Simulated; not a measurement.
## Pa under changes of volume

One of the cells (25.441 Å³/atom); the others are scaled copies at fixed shape and fractional positions:

```
CELL_PARAMETERS angstrom
-1.97550 1.97550 1.62972
1.97550 -1.97550 1.62972
1.97550 1.97550 -1.62972
ATOMIC_POSITIONS crystal
Pa 0.00000 0.00000 0.00000
```

```yaml
Program: an electronic-structure code
Functional: BLYP
Potentials_or_basis: all-electron LAPW, Dirac moment of small components
Cutoff: 235 eV (chosen from the basis error)
Basis_error_allowed: 0.001 eV/atom
k_mesh: 11 × 11 × 11
Occupations: cold, width 0.01 eV
Spin: collinear spin, program default start
```

```tsv
volume (Å³/atom)	energy over the lowest point (meV/atom)	pressure (GPa)
23.944	102.49	12.5
24.443	68.14	9.7
24.942	41.29	7.5
25.441	?	?
25.939	7.67	3.4
26.438	0.00	1.5
```

Task: What does the run at 25.441 Å³/atom give?

Result: Energy over the lowest point 21.19 meV/atom; pressure 5.4 GPa.

Worked out: A Birch-Murnaghan fit of order 3 (a polynomial in V^(-2/3)) to the other rows has its minimum at 26.89 Å³/atom, just outside them, with B0 = V·E''(V) = 89 GPa and B' = 3.0 at fixed shape and positions, which overstates the stiffness. It gives 21.27 meV/atom at 25.441 Å³/atom, against the run's 21.19, and -dE/dV = 5.4 GPa, against 5.4.

Energies are extrapolated to zero smearing.

Caveats: an open f shell can end in a state above the lowest; the starting moments weren't kept.

Cost: 6 timed runs behind this (BLYP single point) took 35 to 63 s of wall time each (median 40 s), on 2 threads of Intel Xeon Platinum 8488C (Sapphire Rapids). Launch command: `dft run input.yaml --threads 2 --pin off --max-ram 5120MiB --backend cpu --events-out ev --progress --plain --runs-dir out`. The hosts were shared, and the program was a development build.
